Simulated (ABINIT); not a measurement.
Crystal: SiC (Moissanite 3C).

```
CELL_PARAMETERS angstrom
0.00000 2.17900 2.17900
2.17900 0.00000 2.17900
2.17900 2.17900 0.00000
ATOMIC_POSITIONS crystal
Si 0.00000 0.00000 0.00000
C 0.75000 0.75000 0.75000
```

Base run:

| Item | Value |
| --- | --- |
| Program | ABINIT 10.8.3 (patched build) |
| Functional | WC |
| Potentials or basis | JTH PAW PBE v2.0 |
| Cutoff | 626 eV |
| k mesh | 10 × 10 × 10 |
| Occupations | fermi-dirac, width 0.05 eV |
| Spin | no spin polarisation |

Its results: band gap on the k mesh 1.28 eV, indirect (least direct gap 4.50 eV); pressure -0.6 GPa.

**Question.** After a change of settings the same cell gave: band gap on the k mesh 1.31 eV, indirect (least direct gap 4.53 eV); pressure -4.2 GPa. Which change was it?
A. functional from WC to LDA
B. functional from WC to revPBE
C. functional from WC to PW91
D. functional from WC to BLYP

**Answer.** A.

LDA binds more tightly than WC, so the same cell stands under less pressure.

Caveats: the PAW data sets were made with another functional, which shifts forces and pressure a little.

Timing: 11 timed runs behind this (inputs of 2 atoms) needed 8 to 36 s of wall time each (median 11 s), on one thread of Arm Neoverse V2. Of these: LDA single point, 8 s; PBE single point, 9.1 s; WC single point, 9.1 s; PW91 single point, 12 s. Each time covers all that its run computed. The hosts were shared with other jobs, which can slow a run.
